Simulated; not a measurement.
**TiAu under changes of volume**

One of the cells (17.588 Å³/atom); the others are scaled copies at fixed shape and fractional positions:

```
Au Ti
1.0
     2.98648    0.00000    0.00000
    -1.49324    2.58636    0.00000
     0.00000    0.00000    4.55402
Au Ti
1 1
Direct
  0.33333 0.66667 0.50000
  0.00000 0.00000 0.00000
```

Measurements of this composition are mostly on another form, of space group No. 51.

- Program: an electronic-structure code
- Functional: PBE
- Potentials or basis: built-in PAW
- Cutoff: 420 eV (not typed: the program's choice for these potentials)
- k mesh: 10 × 10 × 6
- Occupations: fermi-dirac, width 0.05 eV
- Spin: no spin polarisation

```csv
volume (Å³/atom),energy over the lowest point (meV/atom),pressure (GPa)
16.533,?,?
16.884,6.48,4.5
17.236,0.16,1.5
17.588,0.00,-1.1
17.940,5.29,-3.5
18.291,15.41,-5.6
18.643,29.81,-7.4
```

Question: What does the run at 16.533 Å³/atom give?

Answer: Energy over the lowest point 19.75 meV/atom; pressure 7.8 GPa.

Worked out: A Birch-Murnaghan fit of order 3 (a polynomial in V^(-2/3)) to the other rows has its minimum at 17.42 Å³/atom with B0 = V·E''(V) = 130 GPa and B' = 5.0 at fixed shape and positions, which overstates the stiffness. It gives 19.71 meV/atom at 16.533 Å³/atom, against the run's 19.75, and -dE/dV = 7.8 GPa, against 7.8.

Energies are extrapolated to zero smearing.

Timing: 7 timed runs behind this (PBE single point; inputs of 2 atoms) took 0.81 to 1.1 s of wall time each (median 0.87 s), on 2 threads of Intel Xeon 6975P-C (Granite Rapids). Launch command: `dft run input.yaml --threads 2 --pin off --max-ram 5120MiB --backend cpu --events-out ev --progress --plain --runs-dir out`. The hosts were shared, and the program was a development build.
